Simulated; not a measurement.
# Calculated gradients and hyperfine constants around a point defect for HfO2 with Nb replacing Hf

Defect: Nb replacing Hf, neutral cell, 24 atoms; a supercell of HfO2 (baddeleyite type, P2_1/c) built from a computed structure from the Materials Project (it need not be an observed phase), with all atoms left at the host's positions.

```
Nb Hf O
1.0
    -0.87617    5.15064    5.20295
     4.21801    0.00000    5.20295
     5.09418    5.15064    0.00000
Nb Hf O
1 7 16
Direct
  0.44492 0.26299 0.01315
  0.94492 0.76299 0.51315
  0.51315 0.27895 0.44492
  0.01315 0.77895 0.94492
  0.05508 0.23701 0.48685
  0.55508 0.73701 0.98685
  0.98685 0.22105 0.05508
  0.48685 0.72105 0.55508
  0.63655 0.34202 0.10597
  0.13655 0.84202 0.60597
  0.10597 0.41545 0.13655
  0.60597 0.91545 0.63655
  0.86345 0.15798 0.39403
  0.36345 0.65798 0.89403
  0.39403 0.08455 0.36345
  0.89403 0.58455 0.86345
  0.30433 0.04193 0.02643
  0.80433 0.54193 0.52643
  0.02643 0.12731 0.80433
  0.52643 0.62731 0.30433
  0.19567 0.45807 0.47357
  0.69567 0.95807 0.97357
  0.47357 0.37269 0.69567
  0.97357 0.87269 0.19567
```

Atoms are numbered from 1 in the order listed; like atoms form one site, named after its first atom.

The defect sits at fractional position (0.4449, 0.2630, 0.0131).

Computed with an electronic-structure code: DFT, PBE, plane waves and PAW, scalar-relativistic, collinear spin, 420 eV cutoff, Γ-centred 3×3×3 k-points, Fermi–Dirac smearing 0.01 eV. Start moments as typed (μB): 1 on each Nb, none on the rest.

C_Q = eQV_zz/h, which is 24.18 MHz for Q = 1 b and V_zz = 10²¹ V/m²; η = (V_xx − V_yy)/V_zz.

Moments used: Q(93Nb) = -320.0 mb; Q(17O) = -25.58 mb; Q(177Hf) = 3365 mb.

A_iso = (2μ₀/3) g_e μB g_N μN ρ_s(0)/(2S h), the Fermi-contact part, from the all-electron spin density at the nucleus; none is given for heavy atoms that carry spin.

The last gradient column comes from a run on the pure host: its own cell of 12 atoms at the same lattice, PBE, 6×5×5 k-points, atoms as given. Small differences can come from the two k-meshes. The host run has forces up to 0.2 eV/Å, so its positions are off equilibrium and its gradients hang on them. Its pressure is 9 GPa.

Q: What gradients do the nuclei at and around the defect feel?

A: The cell carries 1 unpaired electron (S = 1/2).

```
site  atoms alike  distance (Å)  V_zz (10²¹ V/m²)     η  C_Q (MHz)  V_zz (η) in the pure host  m (μB)    A_iso (MHz)
  Nb            1          0.00             17.45  0.80       -135            Hf 12.13 (0.12)    0.45  -295.4 (93Nb)
 O23            1          2.03              2.46  0.95      -1.52                1.15 (0.83)    0.01      3.2 (17O)
 O22            1          2.04              2.46  0.91      -1.52                1.15 (0.83)    0.01      2.4 (17O)
 O17            1          2.13              1.89  0.85      -1.17                1.15 (0.83)    0.00      0.5 (17O)
  O9            1          2.13              1.79  0.69      -1.11                1.09 (0.73)    0.01      1.1 (17O)
 O11            1          2.15              2.12  0.83      -1.31                1.09 (0.73)    0.01      0.5 (17O)
 O15            1          2.23              2.18  0.23      -1.35                1.09 (0.73)    0.00      1.1 (17O)
 O14            1          2.24             -1.40  0.69      0.866                1.09 (0.73)    0.00      0.1 (17O)
 Hf6            1          3.30             11.73  0.14        955               12.13 (0.12)    0.00   11.0 (177Hf)
 O13            1          4.23              1.08  0.70     -0.669                1.09 (0.73)    0.00     -0.3 (17O)
 Hf2            1          5.09             12.21  0.11        993               12.13 (0.12)    0.00    0.6 (177Hf)
```

The nearest sites are listed, then the nearest (where missing) and the farthest of each element: 11 of 24 sites, with |V_zz| up to 12.28 on the others.

Against the pure host, among the host's own atoms, the gradient tensor moves most on O11 at 2.15 Å, by 2.03 along its most changed direction (V_zz from 1.09 to 2.12, now along another axis); on Hf2, the farthest listed (5.09 Å), it moves by 0.15. On O17, O9, O11 and O14 the largest value lies along another axis than in the host, so the two V_zz can't be compared directly.

The impurity has 7 O at 2.03–2.24 Å.

The defect repeats with the cell of 24 atoms, so it feels its images. Hf6, O13 and Hf2 lie about as near to a second image as to the first, so V_zz and η there (zeros too) aren't those beside a lone defect. The gap on the mesh is only 0.15 eV, so the electronic state itself may be unsound. Without spin–orbit coupling the gradients at and beside Hf can be off by some per cent, at some sites by far more. The cell keeps the host's lattice, and with the defect in it the PBE pressure is 8 GPa. The neighbours have not yet relaxed around the defect (largest force 0.76 eV/Å), and relaxing can change the values around it severalfold. Where η is near 1 the sign of V_zz means little. Semilocal functionals spread defect spins too far and underestimate core polarisation. Measured constants also hold orbital terms, which on transition-metal ions can be as large as the contact part and opposite in sign.

Hardware: 4 threads of Intel Xeon Platinum 8259CL CPU @ 2.50GHz (Skylake/Cascade Lake) (x86_64; 40 cores open to the job, memory cap 8.0 GiB, no GPU), a shared host with a load of 0.9 a core. Wall time 2.7 min, CPU time 9.6 min, peak memory 1.9 GiB.
